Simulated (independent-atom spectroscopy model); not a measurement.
**Tl₃SbS₃: microprobe k-ratios**

Material: Tl₃SbS₃, density 6.797 g/cm³ (from a DFT-relaxed cell). Simulated microprobe data: single-scattering Monte Carlo (8000 tracks, Dirac elastic cross sections, Joy-Luo stopping), k-ratios against notional pure-element standards, absorption on the way out, no fluorescence or Coster-Kronig feeding. H to Be give no line.

Beam 10 keV at normal incidence, take-off angle 40°.

| line | mass share (%) | k-ratio | k / mass fraction | escaping fraction | mean depth (nm) |
| --- | --- | --- | --- | --- | --- |
| Tl Mα | 73.8 | 0.682 | 0.92 | 0.88 | 130 |
| Sb Lα | 14.6 | 0.138 | 0.94 | 0.86 | 110 |
| S Kα | 11.6 | 0.150 | 1.30 | 0.89 | 130 |

Run: 0.36 s of CPU time on 1 thread of Intel(R) Xeon(R) Processor @ 2.60GHz (shared host), peak memory 0.87 GiB. The time includes the standards where they had not yet been cached.
